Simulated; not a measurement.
## Li₃As: ab initio molecular dynamics

Theory: DFT PBE, scalar-relativistic, plane waves, PAW. The runs took a 420 eV cutoff, a shifted (0.5, 0.5, 0.5 steps) 4×2×2 mesh and Fermi–Dirac smearing (0.16 eV). The mesh is coarse. No spin polarisation.

16 atoms, starting at 1.06 times the perfect crystal's volume (space group P6_3/mmc, the cell as given, not relaxed at this level); Langevin thermostat and barostat at 1800 K (friction 0.02 fs⁻¹), target pressure 2 GPa; 51 steps of 3 fs. The run is short and not equilibrated. The steps keep the starting cell's plane waves. The time step is on the long side.

First frame:

```
CELL_PARAMETERS angstrom
-2.23652 -3.87377 0.00000
-6.70956 3.87377 0.00000
0.00000 0.00000 -7.96318
ATOMIC_POSITIONS crystal
Li 0.50000 0.50000 0.75000
Li 0.00000 0.00000 0.75000
Li 0.50000 0.50000 0.25000
Li 0.00000 0.00000 0.25000
Li 0.00000 0.66667 0.40300
Li 0.50000 0.16667 0.40300
Li 0.00000 0.33333 0.90300
Li 0.50000 0.83333 0.90300
Li 0.00000 0.66667 0.09700
Li 0.50000 0.16667 0.09700
Li 0.00000 0.33333 0.59700
Li 0.50000 0.83333 0.59700
As 0.00000 0.66667 0.75000
As 0.50000 0.16667 0.75000
As 0.00000 0.33333 0.25000
As 0.50000 0.83333 0.25000
```

```yaml
Mean_temperature_over_the_second_half: 2022 K
Mean_pressure_over_the_second_half_kinetic_part_included: 1.5 GPa
Mean_potential_energy_above_the_perfect_crystal_as_given_at_volume_ratio_1;_besides_heat_the_difference_comes_from_the_volume_6_%_larger_and_the_crystal's_own_forces_of_up_to_0.48_eV/Å;_its_own_run_had_another_smearing_without_effect_beside_its_gap: 228 meV/atom
Mean_volume_over_the_second_half: 18.00 Å³/atom
Mean-square_drift_of_As_from_first_to_last_step_mean_shift_of_all_atoms_removed: 0.31 Å²
Mean-square_drift_of_Li_from_first_to_last_step_mean_shift_of_all_atoms_removed: 0.74 Å²
```

Along the run (potential energy from its first value; pressure with the kinetic part):

| t (fs) | T (K) | ΔE_pot (meV/atom) | P (GPa) |
| --- | --- | --- | --- |
| 0.0 | 1688 | 0.0 | -0.8 |
| 6.0 | 1850 | 25.7 | -0.4 |
| 12.0 | 1532 | 82.5 | 0.2 |
| 18.0 | 1558 | 133.3 | 1.1 |
| 24.0 | 1646 | 151.7 | 1.6 |
| 30.0 | 1827 | 159.8 | 1.8 |
| 36.0 | 1367 | 192.7 | 1.7 |
| 42.0 | 1337 | 234.1 | 1.7 |
| 48.0 | 1391 | 253.8 | 1.4 |
| 54.0 | 1714 | 221.4 | 0.9 |
| 60.0 | 2468 | 176.5 | 0.7 |
| 66.0 | 2453 | 150.9 | 0.4 |
| 72.0 | 1965 | 150.7 | 0.1 |
| 78.0 | 1758 | 179.4 | 0.6 |
| 84.0 | 1500 | 206.8 | 0.9 |
| 90.0 | 2184 | 180.4 | 1.1 |
| 96.0 | 2354 | 164.2 | 1.1 |
| 102.0 | 2120 | 199.0 | 1.4 |
| 108.0 | 1687 | 242.8 | 1.5 |
| 114.0 | 1948 | 249.8 | 1.7 |
| 120.0 | 2141 | 229.1 | 1.7 |
| 126.0 | 1790 | 220.3 | 1.4 |
| 132.0 | 1804 | 216.5 | 1.4 |
| 138.0 | 2081 | 217.9 | 1.7 |
| 144.0 | 2326 | 248.9 | 2.2 |
| 150.0 | 1898 | 276.8 | 2.1 |

Wall time of the runs with 16 atoms in the input: PBE single point, 2.2 s; PBE dynamics run, 2.3 min. They ran on 4 threads (processor not recorded). Launch command: `dft run input.yaml --threads 4 --pin off --max-ram 5120MiB --backend cpu --events-out ev --progress --plain --runs-dir out`. This isn't a like-for-like benchmark. The program was a development build.
